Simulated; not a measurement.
Input and command of a calculation (plane waves; scalar-relativistic PAW potentials unless the input names others):

```yaml
crystal:
  lattice:
    - [2.2785, 1.3154925883, 13.958]
    - [-2.2785, 1.3154925883, 13.958]
    - [0.0, -2.6309851767, 13.958]
  atoms:
    - { symbol: Pb, position: [0.0, 0.0, 0.0] }
    - { symbol: Pb, position: [0.5, 0.5, 0.5] }
    - { symbol: I, position: [0.123, 0.123, 0.123] }
    - { symbol: I, position: [0.877, 0.877, 0.877] }
    - { symbol: I, position: [0.289, 0.289, 0.289] }
    - { symbol: I, position: [0.711, 0.711, 0.711] }
basis:
  ecutwfc: 420
kpoints:
  mp_grid: { grid: [9, 9, 9] }
hamiltonian:
  xc: pbe
scf:
  occupations: { method: gaussian, width: 0.02 }
  mixing: { algorithm: msr1, beta: 0.7 }
  algorithm: density_mixing
output:
  forces: true
  eigenvalues: true
  stress: true
```

```bash
dft run input.yaml --threads 1 --pin off --max-ram 2560MiB --backend cpu --events-out ev --progress --plain --runs-dir out
```

Abridged log:
```
Pseudopotentials: kind: paw
Pseudopotential: Pb, paw, valence charge 14, recommended cutoff 420 eV (normal)
Pseudopotential: I, paw, valence charge 17, recommended cutoff 420 eV (normal)
Functional definition: PBE
Crystal: 6 atoms, lattice volume = 251.022 Å³
Basis set: ecut = 420 eV, 4919 PW (Γ), FFT grids on a1−a3, a2−a3, a3, exchange–correlation on 64×64×192 points (8 copies of the dense FFT grid, shifted against one another)
Bands: 58, of which v1, the nominal top of the filled ones, is band 48 counted from 1 (47 counted from 0)
Symmetry: 12 space group operations
Space group: R-3m (ITA 166), of the structure as read, at distance tolerance 6.3e-5 Å
k-points: 85 of 729
Initial density: superposition of atomic densities (neutral atoms: chi_scale 0, normalization atom), corrected by the library's trained network
Initial wavefunctions: pseudopotential atomic-orbital guess
Functional: x = pbe(κ = 0.804, μ = 0.21951497), c = pbe(β = 0.06672455)
SCF iter   1: F=—  HF=-53868.359672 eV  |F-HF|=—  |Δ(HF+E_count)|=         —  Δρ=6.47e-4  dr2=9.42e-4  ethr=1.77e-3  ⟨swp⟩=10.0  Hψ=22350  notcnv=0  defer=8
SCF iter   2: F=—  HF=-53868.357312 eV  |F-HF|=—  |Δ(HF+E_count)|=   2.36e-3  Δρ=5.09e-4  dr2=4.98e-4  ethr=9.81e-7  ⟨swp⟩=3.0  Hψ=12670  notcnv=0  defer=310
SCF iter   3: F=—  HF=-53868.357207 eV  |F-HF|=—  |Δ(HF+E_count)|=   1.05e-4  Δρ=2.50e-4  dr2=9.23e-5  ethr=5.19e-7  ⟨swp⟩=2.0  Hψ=8698  notcnv=0  defer=140
automatic band count: iteration 3 solves 56 bands in place of 58: the levels show a gap, and the empty bands left out lie too high to hold charge; the band table lists the bands solved (type scf.n_extra_bands for more)
SCF iter   4: F=—  HF=-53868.357404 eV  |F-HF|=—  |Δ(HF+E_count)|=   1.97e-4  Δρ=5.25e-5  dr2=6.55e-6  ethr=9.62e-8  ⟨swp⟩=2.0  Hψ=8700  notcnv=0  defer=140
SCF iter   5: F=—  HF=-53868.357408 eV  |F-HF|=—  |Δ(HF+E_count)|=   3.94e-6  Δρ=3.10e-5  dr2=2.37e-6  ethr=6.83e-9  ⟨swp⟩=2.2  Hψ=7101  notcnv=0  defer=140
SCF iter   6: F=-53868.357408 eV  HF=-53868.357408 eV  |F-HF|=6.18e-8  |Δ(HF+E_count)|=   3.26e-8  Δρ=5.54e-6  dr2=9.03e-8  ethr=1.04e-10  ⟨swp⟩=9.8  Hψ=24610  notcnv=0
SCF 1 converged in 6 iterations: F = -53868.357408 eV  dr2 = 9.03e-8
SCF converged after 6 iterations
Free energy (F): -53868.357408 eV
Harris-Foulkes:  -53868.357408 eV  (|F-HF|=6.18e-8)
Internal energy: -53868.357408 eV  (E = F + TS)
E sigma→0 (E₀):  -53868.357408 eV
Fermi energy:    6.267144 eV
--- Forces (eV/Å), atoms counted from 1 ---
  atom   1  Pb     0.00000000     0.00000000     0.00000000
  atom   2  Pb     0.00000000     0.00000000     0.00000000
  atom   3  I      0.00000000     0.00000000    -0.24376753
  atom   4  I      0.00000000     0.00000000     0.24376753
  atom   5  I      0.00000000     0.00000000    -0.13850970
  atom   6  I      0.00000000     0.00000000     0.13850970
--- Stress (GPa, compression-positive) ---
        1.850117       0.000000       0.000000
        0.000000       1.850117       0.000000
        0.000000       0.000000       1.984723
  P = ⅓ Tr σ = 1.8950 GPa (18.950 kbar)
```

Apart from outputs and empty bands, the input differs from a reference run on usual settings in scf.mixing.algorithm: not typed → "msr1"; scf.mixing.beta: not typed → 0.7; scf.algorithm: not typed → "density_mixing". The reference, at the same geometry (not necessarily relaxed), gave pressure 1.90 GPa, largest force 0.244 eV/Å, gap on the mesh 2.22 eV. This run converged in 6 SCF iterations (reference: 6) with an energy at zero smearing within 0.01 meV/atom of the reference's, pressure 1.89 GPa, largest force 0.244 eV/Å, gap on the mesh 2.22 eV.

Time: 57 s on 1 thread of Arm Neoverse V1, with other jobs on the host, peak memory 0.98 GiB.